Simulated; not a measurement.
**Settings and field gradients in Na2AlSi3HO9**

Cell: a COD entry.

Space group P-1 (No. 2); a = 7.1814, b = 7.2474, c = 8.6432 Å, α = 80.23°, β = 79.23°, γ = 64.33°.

| site | Wyckoff | site symmetry | x | y | z |
| --- | --- | --- | --- | --- | --- |
| Na1 | 2i | 1 | 0.3865 | 0.7836 | 0.9445 |
| Na3 | 2i | 1 | 0.2388 | 0.5842 | 0.5567 |
| Al | 2i | 1 | 0.0510 | 0.1939 | 0.1453 |
| Si7 | 2i | 1 | 0.1947 | 0.0580 | 0.6365 |
| Si9 | 2i | 1 | 0.4184 | 0.9042 | 0.3068 |
| Si11 | 2i | 1 | 0.1102 | 0.5978 | 0.1884 |
| H | 2i | 1 | 0.4147 | 0.5673 | 0.2535 |
| O15 | 2i | 1 | 0.1355 | 0.8669 | 0.7154 |
| O17 | 2i | 1 | 0.4738 | 0.6674 | 0.3494 |
| O19 | 2i | 1 | 0.9944 | 0.2799 | 0.6518 |
| O21 | 2i | 1 | 0.3000 | 0.0019 | 0.1481 |
| O23 | 2i | 1 | 0.0212 | 0.4224 | 0.2046 |
| O25 | 2i | 1 | 0.3740 | 0.0454 | 0.7297 |
| O27 | 2i | 1 | 0.0431 | 0.7630 | 0.0353 |
| O29 | 2i | 1 | 0.3594 | 0.5014 | 0.1804 |
| O31 | 2i | 1 | 0.2676 | 0.0453 | 0.4485 |

One atom of each set is listed.

Reference run. The numbers come from a DFT calculation (PBE, plane waves and PAW, scalar-relativistic, 420 eV cutoff, Γ-centred 3×3×3 k-points, Fermi–Dirac smearing 0.02 eV).

It gives V_zz (10²¹ V/m²) O31 8.92 (η 0.16), Si9 -3.54 (η 0.51), Al 1.37 (η 0.96), among others. Each of these runs changes the input as listed (caps on SCF iterations aside):

A. kpoints.mp_grid.grid: [3, 3, 3] → [1, 1, 1]
B. scf.occupations.width: 0.02 → 0.025

(1) Which of these changes matter for the gradients?

Answers

(1) 

```
run  O31 V_zz (η)  Si9 V_zz (η)  Al V_zz (η)  largest change of a gradient tensor, all atoms                                          note
  A   8.95 (0.16)  -3.58 (0.51)  1.35 (0.95)                                            0.23  converged; mesh coarser than the reference's
  B   8.92 (0.16)  -3.54 (0.51)  1.37 (0.96)                                            0.00                                     converged
```

Run A moves them most, on O23 (V_zz from 6.74 to 6.61); against its own size the tensor moves most on Si7 among sites above 0.3 (by 0.13, V_zz from -0.83 to -0.84).

On the reference run: At this cell the principal stresses reach 7 GPa in size with PBE, which can matter for small gradients. The largest force is 1.8 eV/Å, so the atoms aren't at the calculated equilibrium and relaxing them would move these values.

Timing: 3 timed runs behind this (inputs of 32 atoms) took 10 to 87 s of wall time each, on one thread of Arm Neoverse V1. Launch command: `dft run input.yaml --threads 1 --pin off --max-ram 3072MiB --backend cpu --events-out ev --progress --plain --runs-dir out`. The hosts were shared, so the times are rough. The program was a development build.
